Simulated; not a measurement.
## Notes on ScCuO$_{2}$

```
Cu Sc O
1.0
     1.59840    2.76851    0.00000
    -1.59840    2.76851   11.33236
     3.19681    0.00000   11.33236
Cu Sc O
4 4 8
Direct
  0.37500 0.29170 0.95830
  0.87500 0.79170 0.45830
  0.12495 0.20835 0.54165
  0.62495 0.70835 0.04165
  0.00000 0.00000 0.00000
  0.50000 0.50000 0.50000
  0.25000 0.75000 0.75000
  0.75000 0.25000 0.25000
  0.45525 0.21145 0.87805
  0.95525 0.71145 0.37805
  0.20520 0.12810 0.46140
  0.70520 0.62810 0.96140
  0.29475 0.37195 0.03855
  0.79475 0.87195 0.53855
  0.04480 0.28860 0.62190
  0.54480 0.78860 0.12190
```

Single point with PBE, with U_eff = 4.22 eV on Cu d (all-electron-ortho-atomic projectors), no spin polarisation. Cutoff 420 eV, PAW datasets, 6×6×6 Γ-centred k mesh, fermi-dirac filling (width 0.1 eV).

(1) Where is the largest force?

(2) What does the stress say?

(3) What is the band gap?

(4) Describe some of the short contacts.

(5) Which orbitals make up the band edges?

Origin: a database entry at a rescaled volume.

Answers

(1) The largest is on O10 (and as large on other atoms): 0.35 eV/Å, components (0.00, 0.00, -0.35). It makes 180° with the line to a nearest neighbour, Cu2 at 1.82 Å, pointing away from it.

(2) The pressure is 6.7 GPa (compression positive), so with the atoms held at these fractions the cell would first expand. The principal stresses 4.8, 4.8, 10.4 GPa differ, so its shape would change too.

(3) The gap is 3.01 eV, indirect (the least direct gap found is 3.05 eV).

(4) Cu–O at 1.82 Å: least valence density 0.88 e/Å³ and ELF 0.23 there. Sc–O at 2.11 Å: least valence density 0.50 e/Å³ and ELF 0.16 there. These are pseudo-fields; inside the PAW spheres they differ from the all-electron ones.

(5) Within 0.7 eV of the edges, the states project mainly on Cu d (54 %) and O p (32 %) below the gap and on Sc d (50 %) and Cu s (16 %) above it.

Run time: the run behind this (16 atoms in its input) took 3.6 min of wall time on one thread (processor not recorded). The program was a development build.
